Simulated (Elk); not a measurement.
**ZnS in Elk: the effect of functional**

Crystal: ZnS.

```
Zn S
1.0
     0.00000    2.70200    2.70200
     2.70200    0.00000    2.70200
     2.70200    2.70200    0.00000
Zn S
1 1
Direct
  0.75000 0.75000 0.75000
  0.00000 0.00000 0.00000
```

Alike in all runs:

| Quantity | Value |
| --- | --- |
| Program | Elk 11.2.3 (patched build) |
| Task | band structure |
| Potentials or basis | APW+lo |
| rgkmax | 8 |
| k mesh | 9 × 9 × 9 |
| Occupations | fermi-dirac, width 0.05 eV |
| Spin | no spin polarisation |

Q: One run gave: gap on the mesh 3.75 eV. Which functional did it use?
A. LDA
B. TB-mBJ
C. PBEsol

A: B.

```tsv
functional	gap on the mesh (eV)
PBEsol	1.97
LDA	1.86
TB-mBJ	3.75
```

Caveats: this is a model potential without an energy functional, so only levels have meaning (some runs).

A k mesh can miss the band edges.

Not every run made on this cell is shown here.

Wall times with 2 atoms in the input: LDA band structure, 36 s; PBEsol band structure, 38 s; TB-mBJ band structure, 3 min. They ran on 4 threads of Intel Xeon at 2.5 GHz (Skylake/Cascade Lake). Each time covers all that its run computed. The hosts were shared, so the times are rough.
